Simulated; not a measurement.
**GaN: ideal shear of a crystal plane**

These are results of DFT r2SCAN, scalar-relativistic, plane waves, PAW, not measurements. Cutoff 500 eV, Γ-centred 10×10×3 k-points, Gaussian smearing of 0.05 eV. No spin polarisation. Energies are free energies at this smearing, counted from the undisturbed cell; pressure is positive in compression.

Reference structure (as given, not relaxed at this level; it stands at 1.1 GPa):

```
CELL_PARAMETERS angstrom
-3.18000 0.00000 0.00000
-1.59000 -2.75396 0.00000
0.00000 0.00000 10.33200
ATOMIC_POSITIONS crystal
Ga 0.33333 0.33333 0.90625
Ga 0.33333 0.33333 0.40625
Ga 0.66667 0.66667 0.15625
Ga 0.66667 0.66667 0.65625
N 0.33333 0.33333 0.09375
N 0.33333 0.33333 0.59375
N 0.66667 0.66667 0.34375
N 0.66667 0.66667 0.84375
```

The cut lies on the cell's a–b face, a (0 0 1) plane (indices in the standard cell, whose axes needn't be the Cartesian ones shown) of area 8.76 Å², between layers 1.94 Å apart. Vector c is tilted by f times 1·a + 0·b (length 3.180 Å) with the atoms' Cartesian places fixed: one unrelaxed fault a cell. The traction is dγ/du, the slope of γ against the slip u in Å. Some rows repeat others by symmetry and weren't run.

| f | γ (mJ/m²) | traction (GPa) |
| --- | --- | --- |
| 0.0000 | 0 | 0.0 |
| 0.1000 | 176 | 11.1 |
| 0.2000 | 706 | 21.9 |
| 0.3000 | 1507 | 26.9 |
| 0.4000 | 2284 | 19.6 |
| 0.5000 | 2617 | 0.0 |
| 0.6000 | 2284 | -19.6 |
| 0.7000 | 1507 | -26.9 |
| 0.8000 | 706 | -21.9 |
| 0.9000 | 176 | -11.1 |

Q: Read off the first barrier and the stress needed to climb it, and compare with Frenkel's sinusoid.

A: The first sampled maximum lies at f = 0.500, a slip of 1.59 Å, with γ ≈ 2617 mJ/m², which stands in for the unstable fault energy γ_us, and the steepest sampled slope before it is 26.9 GPa. A sinusoid γ = γ_us sin²(πu/λ) with its maximum there has λ = 3.18 Å and a largest slope πγ_us/λ = 25.9 GPa (1 mJ/m² per Å = 0.01 GPa). The stand-in is too high: the stress and forces give a traction of 6.4 GPa across the line at this point, so it is no saddle, and slip that bends off the line crosses lower.

Q: Is there a metastable fault on this line?

A: Apart from points where γ returns to about zero, no local minimum shows among the samples, so at this sampling the line offers no fault for a dislocation to split on; a fault can still lie off the line.

The cut is rigid; relaxing the faces lowers these energies and usually the stresses. The start isn't at rest at this level: it stands under 1.1 GPa with forces up to 0.14 eV/Å, so these aren't the figures of the relaxed crystal.

Cost: 6 runs of about 12 core-minutes in all, on Oxide Virtual Turin-like Processor (Zen 5) (shared hosts).